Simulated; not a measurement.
The cell is COD entry 9008696, as deposited and not checked against the literature; nothing was relaxed.

Input and log of a run on TePb: DFT, PBE, all-electron LAPW, scalar-relativistic.

```yaml
crystal:
  lattice:
    - [0.0, 3.227, 3.227]
    - [3.227, 0.0, 3.227]
    - [3.227, 3.227, 0.0]
  atoms:
    - { symbol: Te, position: [0.5, 0.5, 0.5] }
    - { symbol: Pb, position: [0.0, 0.0, 0.0] }
kpoints:
  mp_grid: { grid: [11, 11, 11] }
  band_path:
    path:
      - [0.0, 0.0, 0.0]
      - [0.5, 0.0, 0.5]
      - [0.625, 0.25, 0.625]
      - [0.375, 0.375, 0.75]
      - [0.0, 0.0, 0.0]
      - [0.5, 0.5, 0.5]
      - [0.5, 0.25, 0.75]
      - [0.5, 0.0, 0.5]
    npoints: 8
scf:
  occupations: { method: fermi_dirac, width: 0.08 }
hamiltonian:
  xc: pbe
  pseudopotentials: { kind: all_electron, lapw: { basis_error: 0.001 } }
output:
  forces: true
  stress: true
  eigenvalues: true
  fatbands: true
  populations: true
  dos: { projected: true, de: 0.2, e_range: [-14, 8] }
```

Output:

```
Te: projections on atomic orbitals take those of the free atom 1s2 2s2 2p6 3s2 3p6 3d10 4s2 4p6 4d10 5s2 5p4, of charge +0.00 (hamiltonian.pseudopotentials.projection_atoms)
Pb: projections on atomic orbitals take those of the free atom 1s2 2s2 2p6 3s2 3p6 3d10 4s2 4p6 4d10 4f14 5s2 5p6 5d10 6s2 6p2, of charge +0.00 (hamiltonian.pseudopotentials.projection_atoms)
LAPW: plane waves up to 6.860 Å⁻¹, error target 1.0e-3 eV per atom; small_component_spin mean_spin; Te in spheres of 1.577 Å, 24 of its electrons in bands, Dirac shells []; Pb in spheres of 1.650 Å, 36 of its electrons in bands, Dirac shells []
Engine: dft
Pseudopotentials: kind: all_electron
Pseudopotential: Te, LAPW, valence charge 24, Koelling and Harmon's equation, gaussian nucleus
Pseudopotential: Pb, LAPW, valence charge 36, Koelling and Harmon's equation, gaussian nucleus
Functional definition: PBE
  parameter kappa = 0.804
  parameter beta = 0.06672455060314922
  exchange = pbe_x(kappa = kappa, mu = beta*pi^2/3)
  correlation = pbe_c(beta = beta)
Crystal: 2 atoms, lattice volume = 67.209 Å³
Basis set: ecut = 179.27852763935616 eV, 339 PW (Γ), exchange–correlation at level 2
Bands: 36, of which v1, the nominal top of the filled ones, is band 30 counted from 1 (29 counted from 0)
Symmetry: 48 space group operations
Space group: Fm-3m (ITA 225), of the structure as read, at distance tolerance 4.1e-5 Å
k-points: 56 of 1331
Non-local potential: Te, projectors of the file, none
Non-local potential: Pb, projectors of the file, none
Initial density: superposition of atomic densities (chi_scale 0.1, normalization cell, long waves kept (reshape's long-wave potential 0.00 eV rms))
Initial wavefunctions: plane waves of lowest kinetic energy (no species holds an atomic orbital)
Functional: x = pbe(κ = 0.804, μ = 0.2195149727645171), c = pbe(β = 0.06672455060314922)
iter 1 solved again at ethr=6.76e-4 eV; its pass at ethr=1.00e-1 eV (dr2=4.06e-1 eV) is discarded
SCF iter   1: F=—  HF=-752951.870840 eV  |F-HF|=—  |Δ(HF+E_count)|=         —  Δρ=1.54e-2  dr2=4.06e-1  ethr=6.76e-4  ⟨swp⟩=2.6  Hψ=12505  notcnv=0
preconditioner: auto → none  [insulator: Δε(μ)=0.959 eV  Ē_g=16.049 eV  σ=0.080 eV  W_gap=0.99  n_scr=14 (ndim 8)  ℏωp=20.3 eV  f_vac=0.106  D(μ)=0.00/eV (n_scr^D=0)  ε∞_Penn≈2.6]
iter 2 solved again at ethr=1.06e-5 eV; its pass at ethr=6.76e-4 eV (dr2=6.39e-3 eV) is discarded
SCF iter   2: F=—  HF=-752951.760074 eV  |F-HF|=—  |Δ(HF+E_count)|=   1.11e-1  Δρ=3.50e-3  dr2=6.40e-3  ethr=1.06e-5  ⟨swp⟩=2.0  Hψ=10476  notcnv=0
SCF iter   3: F=—  HF=-752951.751939 eV  |F-HF|=—  |Δ(HF+E_count)|=   8.14e-3  Δρ=2.37e-3  dr2=5.90e-3  ethr=1.06e-5  ⟨swp⟩=2.9  Hψ=6088  notcnv=0
SCF iter   4: F=—  HF=-752951.753302 eV  |F-HF|=—  |Δ(HF+E_count)|=   1.36e-3  Δρ=8.40e-4  dr2=6.99e-4  ethr=9.84e-6  ⟨swp⟩=2.0  Hψ=5995  notcnv=0
SCF iter   5: F=—  HF=-752951.753496 eV  |F-HF|=—  |Δ(HF+E_count)|=   1.94e-4  Δρ=1.37e-4  dr2=1.55e-5  ethr=1.17e-6  ⟨swp⟩=2.1  Hψ=5998  notcnv=0
SCF iter   6: F=—  HF=-752951.753507 eV  |F-HF|=—  |Δ(HF+E_count)|=   1.16e-5  Δρ=2.36e-5  dr2=5.21e-7  ethr=2.58e-8  ⟨swp⟩=2.8  Hψ=6106  notcnv=0
SCF iter   7: F=-752951.753508 eV  HF=-752951.753508 eV  |F-HF|=2.57e-8  |Δ(HF+E_count)|=   7.94e-7  Δρ=4.07e-6  dr2=1.22e-8  ethr=8.68e-10  ⟨swp⟩=3.0  Hψ=6237  notcnv=0
SCF 1 converged in 7 iterations: F = -752951.753508 eV  dr2 = 1.22e-8
NSCF: frozen V_eff on 57 k-points
SCF converged after 7 iterations
Free energy (F): -752951.753508 eV
Harris-Foulkes:  -752951.753508 eV  (|F-HF|=2.57e-8)
Internal energy: -752951.753383 eV  (E = F + TS)
E sigma→0 (E₀):  -752951.753446 eV
Entropy (-TS):   -0.000125 eV (-0.063 meV/atom)
Fermi energy:    12.298673 eV
--- Per-component energies (eV) ---
  E_band       = -3399.167733
  E_kinetic    = 850229.427311
  E_xc         = -15371.989136
  E_electrostatic = -1587809.191558  (all electrons and nuclei)
  E_smearing   = -0.000125  (= −TS)
  E_closure    = 0.000000  (closes the sum)
  E_atoms      = -752944.279139  (free atoms, spherical and without spin; not in F)
  Σ components = -752951.753508   (vs F -752951.753508, Δ=0.00e0)
  Basis errors (estimates in eV, not in F): energy 3.5e-4 per atom: plane waves 3.4e-4 (1.8e-4 summed), levels above the bands 1.2e-40, relativity 3.3e-8, radial functions 1.6e-5, core shells 7.6e-9; eigenvalues (radial functions only) 3.5e-6; not estimated: angular momenta, meshes, grids; target (lapw.basis_error) 1.0e-3; muffin-tin radii Te 1.577 Å, Pb 1.650 Å
--- Forces (eV/Å), atoms counted from 1 ---
  atom   1  Te     0.00000000    -0.00000000     0.00000000
  atom   2  Pb    -0.00000000    -0.00000000    -0.00000000
  max |Σ_I F_I| component: 3.75e-30 eV/Å
--- Stress (GPa, compression-positive) ---
        2.315538       0.000000       0.000000
        0.000000       2.315538       0.000000
        0.000000       0.000000       2.315538
  P = ⅓ Tr σ = 2.3155 GPa (23.155 kbar)
--- Band table (eV; the first three rows and the last of 56) ---
  k-point 0: bands = ["-146.9104", "-127.5007", "-116.5305", "-116.5285", "-116.5285", "-116.5285", "-116.5269", "-116.5269", "-116.5269", "-96.9486", "-96.9486", "-96.9486", "-69.3428", "-69.3428", "-69.3428", "-24.2840", "-24.2840", "-24.2785", "-24.2785", "-24.2785", "-4.8462", "-4.8462", "-4.8375", "-4.8375", "-4.8375", "-0.1619", "6.3120", "10.5255", "10.5255", "10.5255", "15.9724", "15.9724", "15.9724", "17.6992", "17.6992", "17.6992"]
  k-point 1: bands = ["-146.9104", "-127.5007", "-116.5305", "-116.5285", "-116.5285", "-116.5285", "-116.5269", "-116.5269", "-116.5269", "-96.9486", "-96.9486", "-96.9486", "-69.3428", "-69.3428", "-69.3428", "-24.2840", "-24.2840", "-24.2785", "-24.2785", "-24.2785", "-4.8473", "-4.8473", "-4.8373", "-4.8364", "-4.8364", "-0.0904", "6.0672", "10.5465", "10.5465", "10.6672", "15.5070", "15.6242", "15.6242", "17.5697", "17.8603", "17.8603"]
  k-point 2: bands = ["-146.9104", "-127.5007", "-116.5305", "-116.5285", "-116.5285", "-116.5285", "-116.5269", "-116.5269", "-116.5269", "-96.9486", "-96.9486", "-96.9486", "-69.3429", "-69.3428", "-69.3428", "-24.2840", "-24.2840", "-24.2784", "-24.2784", "-24.2784", "-4.8505", "-4.8505", "-4.8368", "-4.8329", "-4.8329", "0.1197", "5.4540", "10.6114", "10.6114", "10.9817", "14.6440", "14.9037", "14.9037", "17.5772", "18.3033", "18.3033"]
  k-point 55: bands = ["-146.9104", "-127.5007", "-116.5305", "-116.5285", "-116.5285", "-116.5285", "-116.5269", "-116.5269", "-116.5269", "-96.9486", "-96.9486", "-96.9486", "-69.3429", "-69.3429", "-69.3429", "-24.2841", "-24.2837", "-24.2782", "-24.2781", "-24.2776", "-4.8910", "-4.8488", "-4.8323", "-4.8275", "-4.8120", "1.6706", "3.8838", "7.9889", "8.3333", "11.3939", "13.6677", "16.8328", "17.3283", "18.3201", "19.0392", "22.8433"]
--- Löwdin populations: 2 sites ---
  site symbol       q [e]
     0     Te     52.1465
     1     Pb     81.8102
  spilling = 0.000323 (of n_electrons = 134.000000)
```

The run behind this (2 atoms in its input) took 18 s of wall time on one thread (processor not recorded). The program was a development build.
